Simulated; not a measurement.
# LaRu3Si2 (P6_3/mcm, relaxed from a LaSi2Ru3-type start): a single-point run

Wanted: a converged single-point run for LaRu3Si2 (P6_3/mcm, relaxed from a LaSi2Ru3-type start), and a check of what comes out. The structure is shown as the input types it.

Program: an electronic-structure code. Level of theory: DFT PBE, scalar-relativistic, plane waves, PAW. These are calculated values, not measurements.

1 further run of the same task is left out (for a known fault of the program).

### Step 1. The system as given

The structure is hexagonal, space group P6_3/mcm (No. 193). The conventional cell has a = 5.653 Å, b = 5.653 Å, c = 7.272 Å, α = 90.00°, β = 90.00°, γ = 120.00°. Around La (site symmetry -3m) lie 6 Si at 3.26 Å and 12 Ru at 3.26 to 3.46 Å and 2 La at 3.64 Å. Si (site symmetry 32) is surrounded by 6 Ru at 2.45 Å and 3 La at 3.26 Å. Ru (site symmetry m2m) is surrounded by 4 Si at 2.45 Å.

Coordinates:

```
CELL_PARAMETERS angstrom
5.65283 0.00000 0.00000
-2.82642 4.89550 0.00000
0.00000 0.00000 7.27250
ATOMIC_POSITIONS crystal
La 0.00000 0.00000 0.00000
La 0.00000 0.00000 0.50000
Si 0.33333 0.66667 0.00000
Si 0.66667 0.33333 0.50000
Si 0.66667 0.33333 0.00000
Si 0.33333 0.66667 0.50000
Ru 0.47962 0.00000 0.25000
Ru 0.47962 0.47962 0.75000
Ru 0.00000 0.47962 0.25000
Ru 0.52038 0.00000 0.75000
Ru 0.52038 0.52038 0.25000
Ru 0.00000 0.52038 0.75000
```

### Step 2. The run

input.yaml reads:

```yaml
crystal:
  lattice:
    - [5.652831344826, 4.999998168837e-11, 0.0]
    - [-2.826415672456, 4.895495547903, 0.0]
    - [0.0, 0.0, 7.272498097]
  atoms:
    - { symbol: La, position: [0.0, 0.0, 0.0] }
    - { symbol: La, position: [0.0, 0.0, 0.5] }
    - { symbol: Si, position: [0.3333333333333, 0.6666666666667, 2.034234326126e-17] }
    - { symbol: Si, position: [0.6666666666667, 0.3333333333333, 0.5] }
    - { symbol: Si, position: [0.6666666666667, 0.3333333333333, -1.378080253535e-17] }
    - { symbol: Si, position: [0.3333333333333, 0.6666666666667, 0.5] }
    - { symbol: Ru, position: [0.4796221098, 1.0, 0.25] }
    - { symbol: Ru, position: [0.4796221098, 0.4796221098, 0.75] }
    - { symbol: Ru, position: [-3.425316535402e-17, 0.4796221098, 0.25] }
    - { symbol: Ru, position: [0.5203778902, -3.425316535402e-17, 0.75] }
    - { symbol: Ru, position: [0.5203778902, 0.5203778902, 0.25] }
    - { symbol: Ru, position: [1.0, 0.5203778902, 0.75] }
basis:
  ecutwfc: "120 eV"
  ecutrho_ratio: 4
kpoints:
  mp_grid: { grid: [6, 6, 4] }
hamiltonian:
  xc: pbe
scf:
  occupations: { method: gaussian, width: 0.05 }
  max_iter: 80
output:
  forces: true
  stress: true
```

Run with:

```console
$ dft run input.yaml --threads 4 --pin off --max-ram 8192MiB --backend cpu --events-out ev --progress --plain --runs-dir out
```

**Question.** How will this run end, and is anything wrong with its input?

This run ends as converged, with warnings (cutoff below recommended). It gives a pressure of -28 GPa, which is large.

Look at the input: basis.ecutwfc is 120 eV. The cutoff lies far under what these potentials need. The potentials' recommended cutoff is 420 eV.

Run again and compare: set basis.ecutwfc to 420.

Cost: of two timed runs behind this (inputs of 12 atoms), the shorter needed 3 s of wall time and the longer 56 s, on 4 threads of AMD EPYC 7R43 (Zen 3). Of these: PBE single point, 56 s. The hosts were shared, and the program was a development build.
